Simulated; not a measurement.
MoS2:

```
CELL_PARAMETERS angstrom
1.58550 0.91539 6.11500
-1.58550 0.91539 6.11500
0.00000 -1.83078 6.11500
ATOMIC_POSITIONS crystal
Mo 0.00000 0.00000 0.00000
S 0.25000 0.25000 0.25000
S 0.75000 0.75000 0.75000
```

Measurements of this composition are mostly on another form, of space group No. 194.

Program: an electronic-structure code. Alike in all runs: task band structure; potentials or basis all-electron LAPW, scalar-relativistic; no spin polarisation; cell as given; k mesh 10 × 10 × 10; cutoff (eV) 246; smearing fermi-dirac 0.05 eV; basis error allowed 0.002 eV/atom.

Order these runs on this cell by their pressure, lowest first.
A. level LDA
B. level r2SCAN
C. level PBEsol

A (0.1 GPa), C (2.9 GPa), B (7.0 GPa).

Run times: 3 timed runs behind this (inputs of 3 atoms) took 11 to 13 s of wall time each, on 2 threads of Intel Xeon 6975P-C (Granite Rapids). The hosts were shared, so the times are rough. The program was a development build.
